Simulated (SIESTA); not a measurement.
TiPd:

```
Pd Ti
1.0
     3.18000    0.00000    0.00000
     0.00000    3.18000    0.00000
     0.00000    0.00000    3.18000
Pd Ti
1 1
Direct
  0.00000 0.00000 0.00000
  0.50000 0.50000 0.50000
```

Base run:

* Program: SIESTA 5.4.2
* Functional: PBEsol
* Potentials or basis: PseudoDojo 0.4 standard (PBEsol files)
* Basis: DZP (energy shift 0.003 Ry; two zetas on semicore shells)
* Grid cutoff: 800 Ry
* Energy shift: 0.003 Ry
* k mesh: 8 × 8 × 8
* Occupations: fermi-dirac, width 0.05 eV
* Spin: no spin polarisation

Its results: band gap on the k mesh none (metal or under the smearing width); pressure -6.8 GPa.

Problem. The run is repeated on the same cell with these changes: functional from PBEsol to LDA; potentials or basis from PseudoDojo 0.4 standard (PBEsol files) to PseudoDojo 0.4 standard (LDA files). What comes out?

Solution. Band gap on the k mesh none (metal or under the smearing width); pressure -11.4 GPa.

Caveats: the basis of atomic orbitals isn't converged, which shifts pressures, moduli and gaps.

Not every run made on this cell is shown here.

Wall times with 2 atoms in the input: LDA single point, 88 s on one thread of Intel Xeon Platinum 8488C (Sapphire Rapids); PBEsol band structure, 1.7 min on one thread of Arm Neoverse V1. Launch command of the longer: `siesta TiPd.fdf > TiPd.out 2>&1`. Each time covers all that its run computed. The hosts were shared with other jobs, which can slow a run.
